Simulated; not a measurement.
A 12-atom cell of SiO₂ (Ama2) from a materials database at its r2SCAN geometry, run in a PAW code at 2 levels of theory. (Simulation; spin polarisation is off.)

The r2SCAN input:
```yaml
crystal:
  lattice:
    - [8.2955654255, 0.0, 0.0]
    - [0.0, 4.3948674317, 2.4885664867]
    - [0.0, -4.3948674317, 2.4885664867]
  atoms:
    - { symbol: Si, position: [0.9373017492, 0.6690331586, 0.3399820783] }
    - { symbol: Si, position: [0.4373017492, 0.3399820783, 0.6690331586] }
    - { symbol: Si, position: [0.5626982508, 0.6690331586, 0.3399820783] }
    - { symbol: Si, position: [0.0626982508, 0.3399820783, 0.6690331586] }
    - { symbol: O, position: [0.0, 0.6033265531, 0.6033265531] }
    - { symbol: O, position: [0.5418413099, 0.031371135, 0.4630826911] }
    - { symbol: O, position: [0.25, 0.2630872547, 0.5773265033] }
    - { symbol: O, position: [0.4581586901, 0.4630826911, 0.031371135] }
    - { symbol: O, position: [0.75, 0.5773265033, 0.2630872547] }
    - { symbol: O, position: [0.0418413099, 0.4630826911, 0.031371135] }
    - { symbol: O, position: [0.5, 0.6033265531, 0.6033265531] }
    - { symbol: O, position: [0.9581586901, 0.031371135, 0.4630826911] }
kpoints:
  mp_grid: { grid: [4, 6, 6] }
  band_path:
    path:
      - [0.0, 0.0, 0.0]
      - [0.0, -0.5, 0.5]
      - [0.0, -0.6698419864, 0.3301580136]
      - [0.0, -0.3301580136, -0.3301580136]
      - [0.5, 0.0, 0.0]
      - [0.5, -0.3301580136, -0.3301580136]
      - [0.5, -0.6698419864, 0.3301580136]
      - [0.5, -0.5, 0.5]
      - [0.0, -0.5, 0.0]
    npoints: 1
hamiltonian:
  xc: r2scan
scf:
  occupations: { method: fixed }
  n_extra_bands: 7
output:
  forces: true
  stress: true
  eigenvalues: true
```

Main results, then, where recorded, the levels near the gap in eV from the Fermi energy (columns number the bands from 0), one row a point of the path (Γ, Y, F₀, Δ₀, Z, B₀, G₀, T, S):
```
Crystal: 12 atoms, lattice volume = 181.456 Å³
Symmetry: 4 space group operations
Space group: Ama2 (ITA 40)
```
```
Basis set: ecut = 500 eV, 4603 PW (Γ)
k-points: 39 of 144 (time reversal used)
SCF converged after 8 iterations
Free energy (F): -7120.298594 eV
Fermi energy:    0.361384 eV
--- Forces (eV/Å), atoms counted from 1 ---
  atom   1  Si    -0.00020    -0.00008      0.00066
  atom   2  Si    -0.00020      0.00008      0.00066
  atom   3  Si      0.00020    -0.00008      0.00066
  atom   4  Si      0.00020      0.00008      0.00066
  atom   5  O       0.00000      0.00000      0.00183
  atom   6  O       0.00136    -0.00060    -0.00183
  atom   7  O       0.00000    -0.00091      0.00053
  atom   8  O     -0.00136      0.00060    -0.00183
  atom   9  O       0.00000      0.00091      0.00053
  atom  10  O       0.00136      0.00060    -0.00183
  atom  11  O       0.00000      0.00000      0.00183
  atom  12  O     -0.00136    -0.00060    -0.00183
--- Stress (GPa, compression-positive) ---
        0.000154       0.000000       0.000000
        0.000000       0.023058       0.000000
        0.000000       0.000000       0.015902
  P = ⅓ Tr σ = 0.0130 GPa (0.130 kbar)
```
```tsv
band_27	band_28	band_29	band_30	band_31	band_32	band_33	band_34
-0.727	-0.696	-0.340	-0.107	0.000	6.406	8.943	9.256
-0.968	-0.776	-0.674	-0.404	-0.060	8.825	9.070	9.718
-1.057	-0.732	-0.666	-0.647	-0.187	9.349	9.660	9.781
-1.057	-0.732	-0.666	-0.647	-0.187	9.349	9.660	9.781
-0.735	-0.436	-0.436	-0.113	-0.113	7.275	7.275	10.067
-1.113	-0.547	-0.547	-0.452	-0.452	9.569	9.569	9.819
-1.113	-0.547	-0.547	-0.452	-0.452	9.569	9.569	9.819
-1.065	-0.559	-0.559	-0.285	-0.285	9.192	9.192	9.433
-0.951	-0.787	-0.616	-0.458	-0.134	8.765	9.149	9.871
```

With r2SCAN the gap is 6.41 eV and direct, at Γ.

HSE06. Against the first input these blocks differ (the band path and keys that only write files left aside):
```yaml
kpoints:
  mp_grid: { grid: [2, 4, 4] }
hamiltonian:
  xc: hse06
```

```
Basis set: ecut = 420 eV, 3565 PW (Γ)
k-points: 14 of 32 (time reversal used)
Exchange kernel: α = 0.2500, screened, ω = 0.2079 Å⁻¹, Wigner–Seitz truncation, v(0) = 1042.4280 eV·Å³, q-mesh 2×4×4
hybrid outer 1: dexx = +2.327e-2 eV, tail = 3.36e-5 eV
hybrid outer 2: dexx = +3.927e-7 eV, tail = 9.97e-9 eV, Δε = 9.14e-4 eV, ΔF = 4.40e-3 eV/Å
hybrid SCF converged: 2 outer / 11 inner (+2 warm-up)
Free energy (F): -7097.774070 eV
Fermi energy:    -0.513663 eV
--- Forces (eV/Å), atoms counted from 1 ---
  atom   1  Si    -0.00284      0.00158      0.00045
  atom   2  Si    -0.00284    -0.00158      0.00045
  atom   3  Si      0.00284      0.00158      0.00045
  atom   4  Si      0.00284    -0.00158      0.00045
  atom   5  O       0.00000      0.00000    -0.05693
  atom   6  O     -0.04555    -0.03887      0.00242
  atom   7  O       0.00000    -0.00804      0.05118
  atom   8  O       0.04555      0.03887      0.00242
  atom   9  O       0.00000      0.00804      0.05118
  atom  10  O     -0.04555      0.03887      0.00242
  atom  11  O       0.00000      0.00000    -0.05693
  atom  12  O       0.04555    -0.03887      0.00242
--- Stress (GPa, compression-positive) ---
       -0.064422       0.000000       0.000000
        0.000000      -0.021667       0.000000
        0.000000       0.000000      -0.046686
  P = ⅓ Tr σ = -0.0443 GPa (-0.443 kbar)
```
```tsv
band_27	band_28	band_29	band_30	band_31	band_32	band_33	band_34
-0.771	-0.720	-0.359	-0.112	0.000	7.556	10.088	10.440
-1.001	-0.809	-0.704	-0.416	-0.062	9.999	10.237	10.873
-1.098	-0.765	-0.695	-0.678	-0.193	10.526	10.830	10.934
-1.098	-0.765	-0.695	-0.678	-0.193	10.526	10.830	10.934
-0.771	-0.458	-0.458	-0.118	-0.118	8.429	8.429	11.160
-1.161	-0.566	-0.566	-0.475	-0.475	10.728	10.728	10.969
-1.161	-0.566	-0.566	-0.475	-0.475	10.728	10.728	10.969
-1.110	-0.576	-0.576	-0.298	-0.298	10.355	10.355	10.603
-0.995	-0.812	-0.641	-0.471	-0.139	9.942	10.299	11.035
```

The HSE06 gap is direct at Γ: 7.56 eV. The mean stress, 0.0 GPa, is small, and the program warns that its thresholds are loose for a hybrid's stress.

The hybrids run on coarser meshes, which limits their stresses and small splittings of levels.

Totals of different functionals can't be compared.

Time and hardware: 5 timed runs behind this (inputs of 12 atoms) took 2.6 to 28 s of wall time each (median 6.1 s), on one NVIDIA H100 GPU, with 2 threads of AMD EPYC 7R13 (Zen 3). Among them: r2SCAN single point, 3 s; r2SCAN relaxation, 6.1 s; HSE06 single point, 28 s. This isn't a like-for-like benchmark. The hosts were shared with other jobs. The program was a development build.
